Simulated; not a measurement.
## InP: stiffness from a series of strains

```
CELL_PARAMETERS angstrom
0.00000 2.85500 2.85500
2.85500 0.00000 2.85500
2.85500 2.85500 0.00000
ATOMIC_POSITIONS crystal
In 0.00000 0.00000 0.00000
P 0.50000 0.50000 0.50000
```

Atom numbers follow the list: In1, P2.

The geometry is COD entry 1538565, unchecked; take it as a test cell.

No spin–orbit coupling, which matters for the heavy atoms here.

Theory: DFT, LDA, all-electron LAPW, scalar-relativistic.

The runs use a Γ-centred 11×11×11 k mesh, Fermi–Dirac smearing of 0.05 eV, basis error target 1 meV/atom, no spin polarisation.

The strain is applied along the Cartesian axes of the cell as listed (γ is the engineering shear, twice εxy = εyz = εzx). Fractional coordinates are held (clamped ions).

σ is the change of stress from the unstrained cell, whose pressure is -9.65 GPa (positive in compression); in σ tension is positive, so slopes are stress–strain coefficients at that pressure. In a metal the k mesh adds noise.

Only quantities that a quadratic follows smoothly over the whole series are listed; rougher ones are left out.

| γ | σxy (GPa) |
| --- | --- |
| -0.0200 | -0.56 |
| -0.0100 | -0.28 |
| 0.0000 | 0.00 |
| 0.0200 | 0.60 |

**Question.** Fit the series and read off the stiffness at zero strain.

**Answer.** Least-squares fits y = p0 + p1 x + p2 x² to the rows give σxy (GPa): p1 = 29, p2 = 45. So C44 (clamped ions) = 29 GPa.

**Question.** One run, at γ = 0.0100, is withheld. Predict its row.

**Answer.** The fits give 0.30; the run gave 0.29.

Timing: 4 timed runs behind this (inputs of 2 atoms) took 11 to 30 s of wall time each, on one thread of Arm Neoverse V1 or Intel Xeon Platinum 8488C (Sapphire Rapids). Launch command: `dft run input.yaml --threads 1 --pin off --max-ram 3072MiB --backend cpu --events-out ev --progress --plain --runs-dir out`. The hosts were shared with other jobs. The program was a development build.
